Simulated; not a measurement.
## Calculated 87Sr NMR of the central transition for SrHfO3

Cell: a computed structure from the Materials Project (it need not be an observed phase).

Space group Cmcm (No. 63); a = 8.1114, b = 8.2005, c = 8.1593 Å.

| site | Wyckoff | site symmetry | x | y | z |
| --- | --- | --- | --- | --- | --- |
| Sr1 | 4c | m2m | 0.5000 | 0.5095 | 0.7500 |
| Sr3 | 4c | m2m | 0.5000 | 0.0066 | 0.7500 |
| Hf | 8d | -1 | 0.2500 | 0.7500 | 0.0000 |
| O9 | 8g | ..m | 0.7071 | 0.7466 | 0.7500 |
| O13 | 8f | m.. | 0.5000 | 0.2810 | 0.5419 |
| O17 | 8e | 2.. | 0.2830 | 0.0000 | 0.0000 |

One atom of each set is listed; the run and its k-mesh use a cell of 20 atoms with edges of 5.77, 5.77, 8.16 Å.

Level of theory: DFT, PBE, plane waves and PAW, scalar-relativistic, 420 eV cutoff, Γ-centred 4×4×3 k-points, Fermi–Dirac smearing 0.02 eV.

87Sr has I = 9/2 and Q = 305.0 mb (Pyykkö 2018); at 9.4 T its Larmor frequency is ν₀ = 17.4 MHz. Only the quadrupole interaction is simulated: positions count from each site's isotropic chemical shift, and shift anisotropy, dipolar and J coupling are left out.

Simulated pattern of one Sr site (static powder, Gaussian broadening 50 kHz):

(offset (kHz), height): (-1541.0, 0), (-1463.9, 1), (-1386.8, 27), (-1309.7, 36), (-1232.6, 38), (-1155.5, 39), (-1078.4, 41), (-1001.3, 43), (-924.2, 45), (-847.1, 48), (-770.0, 51), (-692.9, 55), (-615.8, 61), (-538.7, 69), (-461.6, 90), (-384.5, 85), (-307.5, 71), (-230.4, 66), (-153.3, 64), (-76.2, 63), (0.9, 63), (78.0, 56), (155.1, 56), (232.2, 67), (309.3, 100), (386.4, 61), (463.5, 42), (540.6, 37), (617.7, 34), (694.8, 24), (771.9, 1), (849.0, 0)

Problem. Which |C_Q| and η does the pattern imply?

Solution. The pattern spans 2127 kHz before broadening and its centre of gravity is at -302 kHz, which fixes P_Q; the places of the horns and steps fix η. That gives P_Q = 61.5 MHz, |C_Q| = 58.8 MHz and η = 0.53, the values that the calculation gives site Sr1 (4 O at 2.53–2.57 Å; also 8 O at 2.94–3.21 Å). The other sites have |C_Q| = 13.0 MHz. The sign of C_Q can't be read from the pattern.

At this cell the PBE pressure is 6 GPa, so with PBE the cell would grow if it were relaxed. The entry's cell may itself be off. Without spin–orbit coupling (the program notes it for Sr) the gradients can shift by some per cent, and by up to a factor of two, as the program warns.

The run behind this (20 atoms in its input) took 50 s on one thread of Arm Neoverse V2. Launch command: `dft run input.yaml --threads 1 --pin off --max-ram 3072MiB --backend cpu --events-out ev --progress --plain --runs-dir out`. The host was shared, so the time is rough. The program was a development build.
